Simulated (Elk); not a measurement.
The system is CdS (Hawleyite).

```xyz
2
Lattice="0.0000 2.9165 2.9165 2.9165 0.0000 2.9165 2.9165 2.9165 0.0000" Properties=species:S:1:pos:R:3 pbc="T T T"
Cd    0.0000    0.0000    0.0000
S     4.3748    4.3748    4.3748
```

Base run:

- Program: Elk 11.2.3 (patched build)
- Functional: PBE
- Potentials or basis: APW+lo converged
- rgkmax: 10
- k mesh: 8 × 8 × 8
- Occupations: fermi-dirac, width 0.05 eV
- Spin: no spin polarisation

Its results: band gap on the k mesh 1.14 eV, direct.

**Question.** The run is repeated on the same cell with these changes: functional from PBE to PBEsol; muffin-tin radii from Cd 2.42, S 2.05 bohr to S 2.05, Cd 2.42 bohr. What comes out?

**Answer.** Band gap on the k mesh 1.00 eV, direct.

A k mesh can miss the band edges.

Not every run made on this cell is shown here.

Run times: of two timed runs behind this (inputs of 2 atoms), the shorter took 72 s of wall time and the longer 2.9 min, on 4 threads of Intel Xeon Platinum 8375C (Ice Lake) or Intel Xeon at 2.5 GHz (Skylake/Cascade Lake). The hosts were shared, so the times are rough.
